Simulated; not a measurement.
# One structure, 3 elements: CrTe2, Te2Mo, Te2W

Plane-wave DFT with scalar-relativistic PAW potentials, cutoff 420 eV, Γ-centred meshes chosen by cell and gap, Gaussian smearing with energies taken to zero width. Every cell was relaxed (cell and atoms) in a run of its own, within the symmetry of its start. Functional: PBEsol.

All members share space group P-6m2 and the same sites; only the element on one set of sites changes (Cr, Mo, W). Members needn't be the stable form of their composition. Energies over the elements, where given, are against the elements' standard states in the same functional (H₂, N₂, O₂ and halogens uncorrected, Hg as a solid). The first member:

Space group P-6m2 (No. 187). a = 3.413 Å, b = 3.413 Å, c = 18.244 Å, α = 90.00°, β = 90.00°, γ = 120.00°
| atom | site | symmetry | x | y | z |
| --- | --- | --- | --- | --- | --- |
| Cr | 1c | -6m2 | 0.3333 | 0.6667 | 0.0000 |
| Te | 2i | 3m. | 0.6667 | 0.3333 | 0.9069 |

Task: How do size, gap and binding change down the group?

Result:
| compound | V (Å³/atom) | a (Å) | c (Å) | gap on mesh (eV) | energy over elements (eV/atom) |
| --- | --- | --- | --- | --- | --- |
| CrTe2 | 61.35 | 3.413 | 18.244 | 0.59 | -0.077 |
| Te2Mo | 61.66 | 3.491 | 17.526 | 1.20 | -0.260 |
| Te2W | 66.59 | 3.495 | 18.882 | 1.21 | -0.062 |

Over the series the volume grows at each step down the group; the gap widens; binding against the elements is strongest for Mo.

Spin-orbit coupling is left out, which matters for the bands of heavy elements. Each cell of CrTe2, Te2Mo, Te2W holds layers, and where no dispersion correction was added their binding is poorly described.

Run times: 7 timed runs behind this took 0.53 to 84 s of wall time each (median 22 s), on 1 to 4 threads of various AMD EPYC, Arm Neoverse and Intel Xeon processors (where recorded). Launch command of the longest: `dft run input.yaml --threads 1 --pin off --max-ram 2560MiB --backend cpu --events-out ev --progress --plain --runs-dir out`. Some hosts were shared, so the times are rough. The program was a development build.
